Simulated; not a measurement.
Crystal: MnNiO3.

```
Ni Mn O
1.0
     2.45498    1.41738    4.52700
    -2.45498    1.41738    4.52700
     0.00000   -2.83476    4.52700
Ni Mn O
2 2 6
Cartesian
  0.0000 0.0000 8.7907
  0.0000 0.0000 4.7903
  0.0000 0.0000 11.4472
  0.0000 0.0000 2.1338
  -0.8149 1.5620 5.7227
  -0.9452 -1.4868 5.7227
  1.7602 -0.0752 5.7227
  0.9452 1.4868 7.8583
  0.8149 -1.5620 7.8583
  -1.7602 0.0752 7.8583
```

The cell comes from a database or a generator and needn't be the stable form of this composition.

| Item | Value |
| --- | --- |
| Program | unnamed code |
| Task | relaxation of cell and atoms |
| Functional | PBEsol |
| Potentials or basis | built-in PAW |
| Cutoff | 420 eV (not typed: the program's choice for these potentials) |
| k mesh | 7 × 7 × 7 |
| Occupations | fermi-dirac, width 0.05 eV |
| Spin | collinear spin, ferromagnetic start |
| Starting moments | [1.0, 1.0, 4.0, 4.0, 0.0, 0.0, 0.0, 0.0, 0.0, 0.0] μB |

At the start: volume 9.45 Å³/atom.

Question: Where does the relaxation end?

Answer: It ends after 8 steps and the volume is 9.01 Å³/atom (-4.7 %); space group R-3 (No. 148, to 0.05 Å); moment 2.00 μB per cell.

Step by step:
```csv
step,energy change (eV),largest force (eV/Å),volume (Å³)
1,0.0000,0.5338,94.51
2,-0.1218,0.3971,92.48
3,-0.1824,0.1798,90.05
4,-0.1849,0.0413,90.20
5,-0.1849,0.0022,90.21
6,-0.1665,0.0020,90.21
7,-0.1675,0.0022,90.07
8,-0.1667,0.0022,90.07
```

Final structure:
```
CELL_PARAMETERS angstrom
2.41766 1.39583 4.44845
-2.41766 1.39583 4.44845
0.00000 -2.79167 4.44845
ATOMIC_POSITIONS crystal
Ni 0.64651 0.64651 0.64651
Ni 0.35349 0.35349 0.35349
Mn 0.84659 0.84659 0.84659
Mn 0.15341 0.15341 0.15341
O 0.44040 0.76721 0.05404
O 0.05404 0.44040 0.76721
O 0.76721 0.05404 0.44040
O 0.94596 0.55960 0.23279
O 0.55960 0.23279 0.94596
O 0.23279 0.94596 0.55960
```

Caveat: the plane-wave basis is chosen anew once the cell has moved, so the energies of steps on either side of that aren't comparable; the pressure holds a Pulay correction of +0.9 GPa for the finite cutoff; only a ferromagnetic start was run, and an antiferromagnetic order may lie lower in energy; the PAW data sets come from PBE, with cores solved anew for the run's functional, which leaves a small shift of forces and pressure; the starting moments weren't kept.

The PBEsol cell relaxation behind this (10 atoms in its input) needed 2 min of wall time on 4 threads of Intel Xeon Platinum 8488C (Sapphire Rapids), with a peak memory of 1.2 GiB. Launch command: `dft run input.yaml --threads 4 --pin off --max-ram 11264MiB --backend cpu --events-out ev --progress --plain --runs-dir out`. The host was shared with other jobs. The program was a development build.
